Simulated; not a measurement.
SnI2 (P4_2/mnm) from a database of computed structures: a single-point calculation in a plane-wave code (HSE06). The cell was relaxed with r2SCAN and then strained (isotropic +5.34 % on every length), with the atoms relaxed again with r2SCAN; k points keep the names of the unstrained zone.

```yaml
crystal:
  lattice:
    - [7.9744593693, 0.0, 0.0]
    - [0.0, 7.9744593693, 0.0]
    - [0.0, 0.0, 4.8906550171]
  atoms:
    - { symbol: Sn, position: [0.0, 0.0, 0.0] }
    - { symbol: Sn, position: [0.5, 0.5, 0.5] }
    - { symbol: I, position: [0.3057795373, 0.3057795373, 0.0] }
    - { symbol: I, position: [0.6942204627, 0.6942204627, 0.0] }
    - { symbol: I, position: [0.8057795373, 0.1942204627, 0.5] }
    - { symbol: I, position: [0.1942204627, 0.8057795373, 0.5] }
kpoints:
  mp_grid: { grid: [2, 2, 4] }
  band_path:
    path:
      - [0.0, 0.0, 0.0]
      - [0.0, 0.5, 0.0]
      - [0.5, 0.5, 0.0]
      - [0.0, 0.0, 0.5]
      - [0.0, 0.5, 0.5]
      - [0.5, 0.5, 0.5]
      - [0.0, 0.0, 0.234375]
    npoints: 1
hamiltonian:
  xc: hse06
scf:
  occupations: { method: fixed }
  n_extra_bands: 5
output:
  forces: true
  stress: true
  eigenvalues: true
```

In the abridged output below, numbers in square brackets stand for lines, or ends of lines, that were taken out.
```
Pseudopotential: Sn, paw, valence charge 14, recommended cutoff 420 eV (normal)
Pseudopotential: I, paw, valence charge 17, recommended cutoff 420 eV (normal)
Functional definition: HSE06
Crystal: 6 atoms, lattice volume = 311.007 Å³
[1]
Bands: 53, of which v1, the nominal top of the filled ones, is band 48 counted from 1 (47 counted from 0)
Symmetry: 16 space group operations
Space group: P42/mnm (ITA 136)
k-points: 9 of 16
Exchange kernel: α = 0.2500, screened, ω = 0.2079 Å⁻¹, Wigner–Seitz truncation, v(0) = 1037.9518 eV·Å³, q-mesh 2×2×4
hybrid outer 1: dexx = +1.841e-2 eV, tail = 1.72e-4 eV
hybrid outer 2: dexx = +2.367e-6 eV, tail = 7.43e-8 eV, Δε = 2.90e-3 eV, ΔF = 5.09e-4 eV/Å
hybrid SCF converged: 2 outer / 10 inner (+3 warm-up)
Free energy (F): -42129.400104 eV
[2]
--- Forces (eV/Å), atoms counted from 1 ---
[3]
--- Stress (GPa, compression-positive) ---
       -2.174783       0.000000       0.000000
        0.000000      -2.174783       0.000000
        0.000000       0.000000      -2.347009
  P = ⅓ Tr σ = -2.2322 GPa (-22.322 kbar)
--- Band table (eV; the first three rows and the last of 9) ---
[4]
```

The rows of the band table are 0: (0, 0, 0) = Γ, 1: (0, 0, 1/4), 2: (0, 0, -1/2) = Z, 8: (-1/2, -1/2, -1/2) = A.

Problem. Give the withheld lines. They hold the forces, the Fermi energy and the band table, cutoff and plane waves at Γ.

Solution.
```
[1]
Basis set: ecut = 420 eV, 6049 PW (Γ)
[2]
Fermi energy:    2.277061 eV
[3]
  atom   1  Sn      0.00000      0.00000      0.00000
  atom   2  Sn      0.00000      0.00000      0.00000
  atom   3  I       0.02742      0.02742      0.00000
  atom   4  I     -0.02742    -0.02742      0.00000
  atom   5  I       0.02742    -0.02742      0.00000
  atom   6  I     -0.02742      0.02742      0.00000
[4]
  k-point 0: bands = […, 1.0152, 1.0152, 1.3719, 1.3719, 1.6672, 2.0298, 4.5613, 4.5613, 5.3435, 6.3782, …]
  k-point 1: bands = […, 0.5690, 1.3014, 1.3014, 1.4860, 1.5046, 2.2771, 5.3176, 5.3176, 5.5337, 6.5619, …]
  k-point 2: bands = […, 1.0464, 1.0464, 1.0548, 1.0548, 1.7813, 1.7813, 5.6910, 5.6910, 6.4852, 6.4852, …]
  k-point 8: bands = […, 1.1743, 1.1743, 1.2405, 1.2405, 1.5720, 1.5720, 5.6270, 5.6270, 6.3437, 6.3437, …]
```
Only the leading digits can be foreseen; the rest is this run's record.

The HSE06 gap is indirect, 2.06 eV (Γ–Z (0.47 of the way from Γ) to R), below the direct gap of 2.37 eV at R. The gap is the least over the mesh and the extra points. The mean pressure at these positions is -2.2 GPa, compression counted positive. (The program warns that its thresholds are loose for a hybrid's stress.) The largest force is 0.04 eV/Å.

Run as `dft run input.yaml --threads 4 --pin off --max-ram 4608MiB --backend cpu --events-out ev --progress --plain --runs-dir out`. Wall time 2.2 min on 4 threads of Arm Neoverse V1 (shared host); peak host memory 4 GiB.

No spin polarisation and no zero-point or thermal motion.

No spin-orbit coupling is included; it can move band edges with weight on the heavy atoms by tenths of an eV.

The meshes of the hybrids are coarse, so their gaps aren't converged to the digits shown.
